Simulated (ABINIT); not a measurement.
Crystal: TaN.

```
Ta N
1.0
     0.00000    2.21132    2.21132
     2.21132    0.00000    2.21132
     2.21132    2.21132    0.00000
Ta N
1 1
Cartesian
  2.2113 2.2113 2.2113
  0.0000 0.0000 0.0000
```

The cell comes from a database or a generator and needn't be the stable form of this composition.

Base run:

```yaml
Program: ABINIT 10.8.3 (patched build)
Functional: r2SCAN
Potentials_or_basis: SG15 NC PBE v1.2
Cutoff: 1306 eV
k_mesh: 10 × 10 × 10
Occupations: fermi-dirac, width 0.05 eV
Spin: no spin polarisation
```

Its results: band gap on the k mesh none (metal or under the smearing width); pressure -16.2 GPa.

**Question.** The run is repeated on the same cell with these changes: potentials or basis from SG15 NC PBE v1.2 to unnamed-code PAW PBE default generated set, frozen core; cutoff from 1306 eV to 517 eV; valence electrons from 32 to 18. What comes out?

**Answer.** Band gap on the k mesh none (metal or under the smearing width); pressure -6.6 GPa.

Caveats: spin-orbit coupling is left out, which moves the levels of the heavy elements; the potentials were made for another functional, which shifts forces and pressure (some runs); the PAW data sets were made with another functional, which shifts forces and pressure a little (some runs); the atomic spheres overlap (some runs).

Run times: of two timed runs behind this (r2SCAN band structure; inputs of 2 atoms), the shorter took 33 s of wall time and the longer 96 s, on 4 MPI ranks of Intel Xeon 6975P-C (Granite Rapids). Launch command: `mpirun --bind-to none -np 4 abinit run.abi > log 2>&1`. The hosts were shared with other jobs.
